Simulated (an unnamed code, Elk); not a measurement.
# Mo: a sweep of one setting

```
CELL_PARAMETERS angstrom
0.00000 2.01500 2.01500
2.01500 0.00000 2.01500
2.01500 2.01500 0.00000
ATOMIC_POSITIONS crystal
Mo 0.00000 0.00000 0.00000
```

The cell comes from COD entry 1534907, which wasn't checked; take it as a given geometry.

Sphere radii of the base run: Mo 2.48 bohr.

The calculation used Elk 11.2.3 with local patches, DFT, PBE, all-electron APW+lo, Dirac cores, scalar-relativistic bands.

Numerical set-up: a Γ-centred 14×14×14 k mesh, Fermi–Dirac smearing of 0.0816 eV, R·Kmax = 8 on the mean sphere radius, lmax = 10, no spin polarisation; the unnamed code's LAPW agrees with Elk's plain run of this crystal in finding no gap (where the two part, Elk's levels and gaps are left out). One setting is then changed at a time.

```
         k mesh  free energy less the base's (meV/atom)  Mo 1s below the Fermi level (eV)  charge in the sphere of Mo (e)  loops  basis size at Γ
14×14×14 (base)                                     0.0                          19809.69                          40.178     17               77
          4×4×4                                       ?                          19809.63                          40.165     16               77
          7×7×7                                    24.1                          19809.68                          40.187     17               77
       10×10×10                                       ?                          19809.71                          40.181     16               77
       20×20×20                                     0.1                          19809.67                          40.177     17               77
```

(1) What belongs in the row "10×10×10", column "free energy less the base's (meV/atom)"?

(2) Fill in "free energy less the base's (meV/atom)" for the row "4×4×4".

## Answers

(1) -3.2.

(2) -41.4.

Wall times: unnamed code, 31 s, on one thread of Arm Neoverse V1 (where recorded). Some hosts were shared with other jobs. The unnamed code was a development build.
